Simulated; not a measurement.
## Epitaxial strain in CoH: moduli and critical thickness

Theory: DFT PBE, scalar-relativistic, plane waves, PAW. (420 eV cutoff, 16×16×12 k-mesh, Gaussian smearing of 0.10 eV, collinear spin)

Reference structure (relaxed):

```
Co H
1.0
     1.85085    1.85085    0.00000
    -1.85085    1.85085    0.00000
     0.00000    0.00000    3.70170
Co H
2 2
Direct
  0.00000 0.00000 0.00000
  0.50000 0.50000 0.50000
  0.50000 0.50000 0.00000
  0.00000 0.00000 0.50000
```

The a-b plane is strained alike in both directions, as on a substrate, while c and the atoms relax within the symmetry that the strain leaves. Stress is positive in compression; energies are free energies at the smearing used, per atom. In a metal the modulus and the response of c depend on the k mesh and the smearing, and in simple metals such as Al they can be off by tens of per cent.

```tsv
strain (%)	c (Å)	σ in plane (GPa)	ΔE (meV/atom)
-1.5	3.7473	6.27	3.63
+0.0	3.7017	0.08	0.00
+1.5	3.6604	-5.21	3.17
```

Q: Get the biaxial modulus twice, from the stresses and from the energies of the innermost pair.

A: From stress: M = −Δσ/Δε = (6.27 − (-5.21)) / 0.030 = 382 GPa. Two in-plane directions each store σε/2, so the energy density is Mε²: M = (mean ΔE)/(V ε²) = 3.40 meV / (6.340 Å³ × 0.015²) × 0.16022 GPa Å³/meV = 382 GPa. The two agree.

Q: How does c respond, and up to what thickness can a film with 1 % or 2 % misfit stay coherent on a thick substrate?

A: c answers with ε_c = −0.78 ε. In an isotropic solid that ratio is 2ν/(1 − ν), so ν = r/(2 + r) = 0.28. A film of thickness h stores Mε²h per area, 38.2 mJ/m² per nm at 1 %. The Matthews–Blakeslee balance for pure edge misfit dislocations, h = b/(8πf(1 + ν)) × (ln(h/b) + 1), with b taken as the in-plane vector a = 2.62 Å, solved by iteration, gives 2.7 nm at f = 1 % and 0.9 nm at 2 %. This is an isotropic estimate in which the moduli cancel; the real Burgers vector, glide system, anisotropy and slow kinetics can shift it by a factor of a few, mostly upward.

Wall-clock times with 4 atoms in the input, where recorded: PBE single point, 41 s; PBE cell relaxation (2 runs), 2 to 2.1 min each. They ran on one thread (processor not recorded). Each time covers all that its run computed. The program was a development build.
